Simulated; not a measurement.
# SnAu (Yuanjiangite) (P6_3/mmc): notebook

The runs below take SnAu (Yuanjiangite) through relaxation of cell and atoms, with LDA, PBE, PBEsol, RPBE, revPBE.

All numbers are computed with an electronic-structure code; they aren't measurements. Logs are shortened: lines on timing, memory, paths and dates and some standing lists are left out, and cuts for length are marked.

**1. The crystal as given**

It takes space group P6_3/mmc (No. 194, hexagonal). The conventional cell has a = 4.314 Å, b = 4.314 Å, c = 5.512 Å, α = 90.00°, β = 90.00°, γ = 120.00°. Au (site symmetry -3m) is surrounded by 2 Au at 2.76 Å and 6 Sn at 2.85 Å. Around Sn (site symmetry -6m2) lie 6 Au at 2.85 Å.

**2. Relaxation of cell and atoms, LDA**

Input file input.yaml:

```yaml
crystal:
  lattice:
    - [4.314, 0.0, 0.0]
    - [-2.157, 3.7360335919, 0.0]
    - [0.0, 0.0, 5.512]
  atoms:
    - { symbol: Au, position: [0.0, 0.0, 0.5] }
    - { symbol: Au, position: [0.0, 0.0, 0.0] }
    - { symbol: Sn, position: [0.6666666667, 0.3333333333, 0.75] }
    - { symbol: Sn, position: [0.3333333333, 0.6666666667, 0.25] }
hamiltonian:
  xc: lda
  pseudopotentials: { kind: paw }
kpoints:
  mp_grid: { grid: [7, 7, 5] }
scf:
  occupations: { method: fermi_dirac, width: 0.05 }
output:
  forces: true
  stress: true
  eigenvalues: true
relax:
  f_tol: 0.01
  max_steps: 40
  cell: { stress_tol: 0.05 }
```

Potentials or basis: built-in PAW.

Command:

```sh
dft run input.yaml --threads 2 --pin off --max-ram 5632MiB --backend cpu --events-out ev --progress --plain --runs-dir out
```

Log:

```text
Warning: RAYON_NUM_THREADS=2 ignored (pool sized by the plan → 2); use --threads N
Engine: dft, aarch64-unknown-linux-gnu
Pseudopotentials: kind: paw
Pseudopotential: Au, paw, valence charge 19, recommended cutoff 420 eV (normal), Au.paw
Pseudopotential: Sn, paw, valence charge 14, recommended cutoff 420 eV (normal), Sn.paw
Functional definition: SPW92
  exchange = slater_x
  correlation = pw_c
Crystal: 4 atoms, lattice volume = 88.838 Å³
Basis set: ecut = 420 eV, 1753 PW (Γ)
Bands: 40, of which v1, the nominal top of the filled ones, is band 33 counted from 1 (32 counted from 0)
Symmetry: 24 space group operations
Space group: P63/mmc (ITA 194), of the structure as read, at distance tolerance 4.5e-5 Å
k-points: 24 of 245
Non-local potential: Au, projectors of the file, l = 0: 3, l = 1: 2, l = 2: 2, l = 3: 1
Non-local potential: Sn, projectors of the file, l = 0: 2, l = 1: 2, l = 2: 2, l = 3: 2
PAW form: soft (Blöchl's): semilocal exchange-correlation on the pseudo side does not see the compensation charge
PAW frozen core: Au, regenerated for the run's functional, and the local potential with it (the file was generated under x = pbe(κ = 0.804, μ = 0.2195149727645171), c = pbe(β = 0.06672455060314922))
PAW frozen core: Sn, regenerated for the run's functional, and the local potential with it (the file was generated under x = pbe(κ = 0.804, μ = 0.2195149727645171), c = pbe(β = 0.06672455060314922))
PAW one-centre angular grid: Au, 590 points (default); XC on 64 Gauss nodes
PAW one-centre angular grid: Sn, 590 points (default); XC on 64 Gauss nodes
Initial density: superposition of atomic densities (neutral atoms: chi_scale 0, normalization atom), corrected by the library's trained network
Initial wavefunctions: pseudopotential atomic-orbital guess
Functional: x = slater, c = lda
SCF iter   1: F=—  HF=-37489.794825 eV  |F-HF|=—  |Δ(HF+E_count)|=         —  Δρ=7.19e-3  dr2=2.08e-2  ethr=1.77e-3  ⟨swp⟩=7.0  Hψ=3963  notcnv=0  defer=6
preconditioner: auto → LDOS  [metal: Δε(μ)=0.065 eV  Ē_g=15.663 eV  σ=0.050 eV  W_gap=0.31  n_scr=22 (ndim 8)  ℏωp=27.9 eV  f_vac=0.022  D(μ)=2.71/eV (n_scr^D=22)  β→1.0]
SCF iter   2: F=—  HF=-37489.792378 eV  |F-HF|=—  |Δ(HF+E_count)|=   2.45e-3  Δρ=3.05e-3  dr2=7.31e-3  ethr=3.14e-5  ⟨swp⟩=2.0  Hψ=1876  notcnv=0  defer=44
SCF iter   3: F=—  HF=-37489.787650 eV  |F-HF|=—  |Δ(HF+E_count)|=   4.73e-3  Δρ=7.42e-4  dr2=3.83e-4  ethr=1.11e-5  ⟨swp⟩=2.0  Hψ=1640  notcnv=0  defer=44
[... 54 lines left out ...]
basis re-selected at this cell: Δ(F+E_penalty+E_count) = +2.827e-4 eV, ΔP = +0.002 GPa vs the last step (what re-selecting the basis moved, of the pressure what is left beyond the Pulay correction that the steps carried, after the strain that the cell walked since its last selection, with what the two solves' SCF thresholds leave and, on support functions, any second-order correction that the steps lacked; it is no measure of the basis error at this ecutwfc). This SCF's stress stands 1.64e-2 GPa from its target on what of the cell is left free (relax.cell.stress_tol is 5.00e-2 GPa) and its largest allowed force component is 5.26e-17 eV/Å (relax.f_tol is 1.00e-2 eV/Å): within both
SCF converged after 5 iterations
Free energy (F): -37489.791239 eV
Harris-Foulkes:  -37489.791239 eV  (|F-HF|=7.28e-12)
Internal energy: -37489.772719 eV  (E = F + TS)
E sigma→0 (E₀):  -37489.781979 eV
Entropy (-TS):   -0.018520 eV (-4.630 meV/atom)
Fermi energy:    14.489304 eV
--- Per-component energies (eV) ---
  E_band       = -740.369659
  E_kinetic    = 1588.809095
  E_local      = -6215.002733  (includes V_loc(G=0)·N_el)
  E_nonlocal   = 103.421057
  E_hartree    = 2989.018085
  E_xc         = -1213.770443
  E_vxc        = -750.402469  (∫ρ·V_xc dr)
  E_paw        = -26836.725476  (= ΣΔE_a)
  E_vpaw       = -1445.233156  (= ΣTr[D̂ρ^β])
  E_aug_tail   = 0.002495  (compensation charges beyond the density's cutoff)
  E_ewald      = -7907.420031
  E_core_change = 1.895232  (= ΣΔE_core)
  E_smearing   = -0.018520  (= −TS)
  E_closure    = -0.000000  (closes the sum)
  Σ components = -37489.791239   (vs F -37489.791239, Δ=0.00e0)
--- Forces (eV/Å), atoms counted from 1 ---
  atom   1  Au     0.00000000    -0.00000000    -0.00000000
  atom   2  Au    -0.00000000     0.00000000    -0.00000000
  atom   3  Sn     0.00000000    -0.00000000    -0.00000000
  atom   4  Sn    -0.00000000     0.00000000     0.00000000
  max |Σ_I F_I| component: 2.31e-18 eV/Å
--- Stress (GPa, compression-positive) ---
        0.003734      -0.000000       0.000000
       -0.000000       0.003734       0.000000
        0.000000       0.000000      -0.016383
  P = ⅓ Tr σ = -0.0030 GPa (-0.030 kbar)
--- Band table (eV; the first three rows and the last of 24) ---
  k-point 0: bands = ["-91.9487", "-91.9408", "-43.3789", "-43.2566", "-43.2566", "-43.2391", "-43.2391", "-43.1852", "-6.9610", "-6.9610", "-6.9434", "-6.9434", "-6.9348", "-6.9348", "-6.9142", "-6.8964", "-6.8908", "-6.8908", "3.3611", "7.7176", "7.9372", "8.1908", "8.2084", "8.2084", "9.0686", "9.0686", "9.7556", "9.7556", "10.7240", "10.7240", "13.6621", "15.4656", "15.4656", "17.5138", "17.7064", "18.0216", "18.0216", "18.7132", "20.5096", "20.5096"]
  k-point 1: bands = ["-91.9479", "-91.9415", "-43.3606", "-43.2549", "-43.2549", "-43.2407", "-43.2407", "-43.2039", "-6.9591", "-6.9591", "-6.9449", "-6.9449", "-6.9309", "-6.9309", "-6.9122", "-6.8978", "-6.8952", "-6.8952", "3.5845", "6.5724", "7.9746", "8.3517", "8.3517", "9.1658", "9.1658", "9.3352", "9.6225", "9.6225", "10.4396", "10.4396", "13.4536", "15.8735", "15.8735", "16.9190", "17.9346", "17.9346", "18.0304", "18.9114", "20.4270", "20.4270"]
  k-point 2: bands = ["-91.9459", "-91.9435", "-43.3125", "-43.2527", "-43.2505", "-43.2505", "-43.2451", "-43.2451", "-6.9544", "-6.9544", "-6.9490", "-6.9490", "-6.9203", "-6.9203", "-6.9074", "-6.9067", "-6.9067", "-6.9019", "4.2336", "5.2550", "8.6737", "8.7442", "8.7442", "9.2449", "9.2449", "9.4459", "9.4459", "9.4598", "9.8935", "9.8935", "13.9415", "15.3998", "16.7592", "16.7592", "17.5547", "17.5547", "19.1663", "19.2400", "20.1419", "20.3715"]
  k-point 23: bands = ["-91.9459", "-91.9435", "-43.3124", "-43.2526", "-43.2511", "-43.2509", "-43.2456", "-43.2455", "-6.9478", "-6.9421", "-6.9396", "-6.9342", "-6.9306", "-6.9267", "-6.9246", "-6.9133", "-6.8852", "-6.8845", "6.1340", "6.2207", "8.1037", "8.6624", "8.6940", "9.1761", "9.1903", "9.6451", "9.6934", "9.8045", "9.8214", "10.0651", "11.0551", "11.4684", "12.4278", "12.9331", "18.2432", "19.3810", "20.0072", "20.3638", "21.5455", "22.1915"]
--- Relaxed structure (4 steps of the walk, 3 accepted, 1 SCFs on fresh bases) ---
  F+E_penalty+E_count = -37489.79123908 eV   max|allowed force component| = 5.262e-17 eV/Å   (the final SCF, on the basis selected at the relaxed cell)
  cell:  # Å, volume = 87.8447 Å³
    - [4.286473829224126, 2.6917595474516365e-53, 0.0]
    - [-2.143236914612063, 3.712195228765252, -3.3354783082452157e-19]
    - [0.0, -4.921036169172533e-19, 5.520575350429366]
  atoms:
    - { symbol: Au, position: [1.5648180798146291e-34, 7.222237291452134e-35, 0.5] }
    - { symbol: Au, position: [1.5336242493486644e-34, 6.86831565730401e-35, -5.795634610449096e-70] }
    - { symbol: Sn, position: [0.6666666666666666, 0.3333333333333333, 0.7499999999999999] }
    - { symbol: Sn, position: [0.3333333333333333, 0.6666666666666666, 0.25] }
```

Wall time 10 s (2 threads of Arm Neoverse V2, shared host); peak memory 0.4 GiB.

Results:

```yaml
Free_energy: -37489.7912 eV
Relaxed_volume: 21.96 Å³/atom
Relaxed_cell: a = 4.286 Å, b = 4.286 Å, c = 5.521 Å, α = 90.00°, β = 90.00°, γ = 120.00°
Space_group_after_relaxing_to_0.05_Å: P6_3/mmc (No. 194)
Energy_gained_by_relaxing: 0.9 meV/atom
Ionic_steps: 4
Pressure_after_relaxing: 0.0 GPa
Band_gap_on_the_k_mesh: none (metal or under the smearing width)
```

The path:
```tsv
step	energy change (eV)	largest force (eV/Å)	volume (Å³)
1	0.0000	0.0000	88.84
2	-0.0038	0.0000	87.98
3	-0.0040	0.0000	87.84
4	-0.0037	0.0000	87.84
```

Final structure:
```yaml
crystal:
  lattice:
    - [4.28647, 0.00000, 0.00000]
    - [-2.14324, 3.71220, 0.00000]
    - [0.00000, 0.00000, 5.52058]
  atoms:
    - { symbol: Au, position: [0.00000, 0.00000, 0.50000] }
    - { symbol: Au, position: [0.00000, 0.00000, 0.00000] }
    - { symbol: Sn, position: [0.66667, 0.33333, 0.75000] }
    - { symbol: Sn, position: [0.33333, 0.66667, 0.25000] }
```

Caveat: the plane-wave basis is chosen anew once the cell has moved, so the energies of steps on either side of that aren't comparable; the PAW data sets come from PBE, with cores solved anew for the run's functional, which leaves a small shift of forces and pressure. Zero-point motion and thermal expansion aren't in these numbers.

**3. Relaxation of cell and atoms, PBE**

input.yaml: that of step 2 with these lines changed.

```diff
@@ -11,3 +11,3 @@
 hamiltonian:
-  xc: lda
+  xc: pbe
   pseudopotentials: { kind: paw }
```

Potentials or basis: built-in PAW.

Command:

```sh
dft run input.yaml --threads 2 --pin off --max-ram 5632MiB --backend cpu --events-out ev --progress --plain --runs-dir out
```

It took 11 s on 2 threads of Arm Neoverse V2, shared host; peak memory 0.41 GiB.

Results (log left out):

```
Free energy                            : -38347.8275 eV
Relaxed volume                         : 23.99 Å³/atom
Relaxed cell                           : a = 4.422 Å, b = 4.422 Å, c = 5.665 Å, α = 90.00°, β = 90.00°, γ = 120.00°
Space group after relaxing (to 0.05 Å) : P6_3/mmc (No. 194)
Energy gained by relaxing              : 33.9 meV/atom
Ionic steps                            : 5
Pressure after relaxing                : 0.0 GPa
Band gap on the k mesh                 : none (metal or under the smearing width)
```

Step by step:
| step | energy change (eV) | largest force (eV/Å) | volume (Å³) |
| --- | --- | --- | --- |
| 1 | 0.0000 | 0.0000 | 88.84 |
| 2 | -0.0858 | 0.0000 | 100.45 |
| 3 | -0.1322 | 0.0000 | 96.49 |
| 4 | -0.1334 | 0.0000 | 95.96 |
| 5 | -0.1357 | 0.0000 | 95.96 |

Final structure:
```yaml
crystal:
  lattice:
    - [4.42245, 0.00000, 0.00000]
    - [-2.21123, 3.82996, 0.00000]
    - [0.00000, 0.00000, 5.66521]
  atoms:
    - { symbol: Au, position: [0.00000, 0.00000, 0.50000] }
    - { symbol: Au, position: [0.00000, 0.00000, 0.00000] }
    - { symbol: Sn, position: [0.66667, 0.33333, 0.75000] }
    - { symbol: Sn, position: [0.33333, 0.66667, 0.25000] }
```

Levels at points of the mesh, in eV from the Fermi level:
| k point | band 30 | band 31 | band 32 | band 33 | band 34 | band 35 | band 36 | band 37 |
| --- | --- | --- | --- | --- | --- | --- | --- | --- |
| (0.00, 0.00, 0.00) | -3.51 | -0.85 | 1.04 | 1.04 | 2.63 | 2.98 | 3.24 | 3.24 |

Caveat: the plane-wave basis is chosen anew once the cell has moved, so the energies of steps on either side of that aren't comparable.

**4. Relaxation of cell and atoms, PBEsol**

input.yaml: that of step 3 with these lines changed.

```diff
@@ -11,3 +11,3 @@
 hamiltonian:
-  xc: pbe
+  xc: pbesol
   pseudopotentials: { kind: paw }
```

Command:

```sh
dft run input.yaml --threads 2 --pin off --max-ram 5632MiB --backend cpu --events-out ev --progress --plain --runs-dir out
```

Wall time 11 s (2 threads of Arm Neoverse V2, shared host); peak memory 0.41 GiB.

It converged, with:

```yaml
Free_energy: -37914.5445 eV
Relaxed_volume: 22.58 Å³/atom
Relaxed_cell: a = 4.329 Å, b = 4.329 Å, c = 5.564 Å, α = 90.00°, β = 90.00°, γ = 120.00°
Space_group_after_relaxing_to_0.05_Å: P6_3/mmc (No. 194)
Energy_gained_by_relaxing: 2.0 meV/atom
Ionic_steps: 4
Pressure_after_relaxing: 0.0 GPa
Band_gap_on_the_k_mesh: none (metal or under the smearing width)
```

The path:
| step | energy change (eV) | largest force (eV/Å) | volume (Å³) |
| --- | --- | --- | --- |
| 1 | 0.0000 | 0.0000 | 88.84 |
| 2 | -0.0074 | 0.0000 | 90.30 |
| 3 | -0.0074 | 0.0000 | 90.32 |
| 4 | -0.0079 | 0.0000 | 90.32 |

Final structure:
```yaml
crystal:
  lattice:
    - [4.32930, 0.00000, 0.00000]
    - [-2.16465, 3.74928, 0.00000]
    - [0.00000, 0.00000, 5.56433]
  atoms:
    - { symbol: Au, position: [0.00000, 0.00000, 0.50000] }
    - { symbol: Au, position: [0.00000, 0.00000, 0.00000] }
    - { symbol: Sn, position: [0.66667, 0.33333, 0.75000] }
    - { symbol: Sn, position: [0.33333, 0.66667, 0.25000] }
```

Levels at points of the mesh, in eV from the Fermi level:
```csv
k point,band 31,band 32,band 33,band 34,band 35,band 36
"(0.00, 0.00, 0.00)",-0.83,0.99,0.99,2.97,3.09,3.43
```

Caveat: the plane-wave basis is chosen anew once the cell has moved, so the energies of steps on either side of that aren't comparable; the PAW data sets come from PBE, with cores solved anew for the run's functional, which leaves a small shift of forces and pressure.

**5. Relaxation of cell and atoms, RPBE**

input.yaml: that of step 4 with these lines changed.

```diff
@@ -11,3 +11,3 @@
 hamiltonian:
-  xc: pbesol
+  xc: rpbe
   pseudopotentials: { kind: paw }
```

Potentials or basis: built-in PAW.

Command:

```sh
dft run input.yaml --threads 2 --pin off --max-ram 5632MiB --backend cpu --events-out ev --progress --plain --runs-dir out
```

Log:

```text
Warning: RAYON_NUM_THREADS=2 ignored (pool sized by the plan → 2); use --threads N
[... 4 set-up lines as earlier in the session ...]
Functional definition: RPBE
  parameter kappa = 0.804
  parameter beta = 0.06672455060314922
  exchange = rpbe_x(kappa = kappa, mu = beta*pi^2/3)
  correlation = pbe_c(beta = beta)
Crystal: 4 atoms, lattice volume = 88.838 Å³
Basis set: ecut = 420 eV, 1753 PW (Γ), exchange–correlation on 60×60×80 points (8 copies of the dense FFT grid, shifted against one another)
Bands: 40, of which v1, the nominal top of the filled ones, is band 33 counted from 1 (32 counted from 0)
[... 2 set-up lines as earlier in the session ...]
k-points: 24 of 245
[... 9 set-up lines as earlier in the session ...]
Functional: x = rpbe, c = pbe(β = 0.06672455060314922)
[... 67 lines left out ...]
  E_kinetic    = 1578.678912
  E_local      = -6682.869087  (includes V_loc(G=0)·N_el)
  E_nonlocal   = 77.716372
  E_hartree    = 3180.903290
  E_xc         = -1222.228532
  E_vxc        = -739.943172  (∫ρ·V_xc dr)
  E_paw        = -27729.058456  (= ΣΔE_a)
  E_vpaw       = -1430.949720  (= ΣTr[D̂ρ^β])
  E_aug_tail   = 0.002960  (compensation charges beyond the density's cutoff)
  E_ewald      = -7596.336099
  E_core_change = -0.041854  (= ΣΔE_core)
  E_smearing   = -0.014928  (= −TS)
  E_closure    = 0.000000  (closes the sum)
  Σ components = -38393.247423   (vs F -38393.247423, Δ=0.00e0)
--- Forces (eV/Å), atoms counted from 1 ---
  atom   1  Au     0.00000000    -0.00000000    -0.00000000
  atom   2  Au    -0.00000000    -0.00000000     0.00000000
  atom   3  Sn    -0.00000000     0.00000000     0.00000000
  atom   4  Sn    -0.00000000    -0.00000000    -0.00000000
  max |Σ_I F_I| component: 1.85e-17 eV/Å
--- Stress (GPa, compression-positive) ---
        0.024504       0.000000       0.000000
        0.000000       0.024504      -0.000000
        0.000000      -0.000000      -0.022966
  P = ⅓ Tr σ = 0.0087 GPa (0.087 kbar)
--- Band table (eV; the first three rows and the last of 24) ---
  k-point 0: bands = ["-93.0952", "-93.0906", "-44.6295", "-44.5476", "-44.5476", "-44.5365", "-44.5365", "-44.5022", "-8.8054", "-8.8054", "-8.7952", "-8.7952", "-8.7916", "-8.7916", "-8.7806", "-8.7697", "-8.7628", "-8.7628", "2.6450", "6.5852", "6.7647", "7.1621", "7.1621", "7.1991", "7.8911", "7.8911", "8.4335", "8.4335", "9.2567", "9.2567", "11.8261", "13.7532", "13.7532", "15.1328", "15.6817", "15.8358", "15.8358", "16.6864", "18.6041", "18.6041"]
  k-point 1: bands = ["-93.0948", "-93.0911", "-44.6174", "-44.5466", "-44.5466", "-44.5376", "-44.5376", "-44.5144", "-8.8052", "-8.8052", "-8.7965", "-8.7965", "-8.7881", "-8.7881", "-8.7794", "-8.7706", "-8.7652", "-8.7652", "2.8436", "5.5120", "6.9877", "7.2834", "7.2834", "7.9709", "7.9709", "8.0894", "8.3287", "8.3287", "9.0259", "9.0259", "11.6611", "14.0919", "14.0919", "14.5857", "15.7742", "15.7742", "16.1304", "16.7204", "18.4676", "18.4676"]
  k-point 2: bands = ["-93.0937", "-93.0922", "-44.5857", "-44.5464", "-44.5438", "-44.5438", "-44.5404", "-44.5404", "-8.8034", "-8.8034", "-8.7999", "-8.7999", "-8.7802", "-8.7802", "-8.7765", "-8.7731", "-8.7717", "-8.7717", "3.4227", "4.3369", "7.5898", "7.6137", "7.6137", "8.0266", "8.0266", "8.2013", "8.2013", "8.2481", "8.5733", "8.5733", "12.0855", "13.3399", "14.8330", "14.8330", "15.4831", "15.4831", "16.9135", "16.9553", "18.2979", "18.3293"]
  k-point 23: bands = ["-93.0937", "-93.0922", "-44.5857", "-44.5464", "-44.5440", "-44.5440", "-44.5406", "-44.5405", "-8.7977", "-8.7949", "-8.7937", "-8.7909", "-8.7886", "-8.7859", "-8.7850", "-8.7762", "-8.7624", "-8.7622", "5.0701", "5.1564", "7.1146", "7.5972", "7.6373", "7.9861", "8.0071", "8.3808", "8.4542", "8.4930", "8.5516", "8.7239", "9.5057", "9.8230", "10.9620", "11.3506", "16.1493", "17.1740", "17.7694", "18.1193", "19.2923", "19.8826"]
--- Relaxed structure (4 steps of the walk, 4 accepted, 1 SCFs on fresh bases) ---
  F+E_penalty+E_count = -38393.24742280 eV   max|allowed force component| = 1.746e-16 eV/Å   (the final SCF, on the basis selected at the relaxed cell)
  cell:  # Å, volume = 98.9657 Å³
    - [4.469801975731033, -1.4896259843941377e-33, -1.6137614830936492e-33]
    - [-2.2349009878655166, 3.8709620608689495, 5.102309184956149e-18]
    - [-1.4274719099459545e-33, 7.527750362939705e-18, 5.719755420888263]
  atoms:
    - { symbol: Au, position: [-9.62964972193618e-35, -1.925929944387236e-34, 0.5] }
    - { symbol: Au, position: [-6.1114315964261e-35, -1.3827246766720019e-34, 1.8061780639630307e-35] }
    - { symbol: Sn, position: [0.6666666666666667, 0.33333333333333337, 0.7500000000000001] }
    - { symbol: Sn, position: [0.33333333333333337, 0.6666666666666667, 0.25] }
```

Wall time 11 s (2 threads of Arm Neoverse V2, shared host); peak memory 0.42 GiB.

Results:

- Free energy: -38393.2474 eV
- Relaxed volume: 24.74 Å³/atom
- Relaxed cell: a = 4.470 Å, b = 4.470 Å, c = 5.720 Å, α = 90.00°, β = 90.00°, γ = 120.00°
- Space group after relaxing (to 0.05 Å): P6_3/mmc (No. 194)
- Energy gained by relaxing: 64.0 meV/atom
- Ionic steps: 5
- Pressure after relaxing: 0.0 GPa
- Band gap on the k mesh: none (metal or under the smearing width)

Step by step:
| step | energy change (eV) | largest force (eV/Å) | volume (Å³) |
| --- | --- | --- | --- |
| 1 | 0.0000 | 0.0000 | 88.84 |
| 2 | -0.2447 | 0.0000 | 100.77 |
| 3 | -0.2523 | 0.0000 | 99.30 |
| 4 | -0.2528 | 0.0000 | 98.97 |
| 5 | -0.2562 | 0.0000 | 98.97 |

Final structure:
```
CELL_PARAMETERS angstrom
4.46980 0.00000 0.00000
-2.23490 3.87096 0.00000
0.00000 0.00000 5.71976
ATOMIC_POSITIONS crystal
Au 0.00000 0.00000 0.50000
Au 0.00000 0.00000 0.00000
Sn 0.66667 0.33333 0.75000
Sn 0.33333 0.66667 0.25000
```

Caveat: the plane-wave basis is chosen anew once the cell has moved, so the energies of steps on either side of that aren't comparable; the PAW data sets come from PBE, with cores solved anew for the run's functional, which leaves a small shift of forces and pressure.

(Continued in part 2 of 2.)
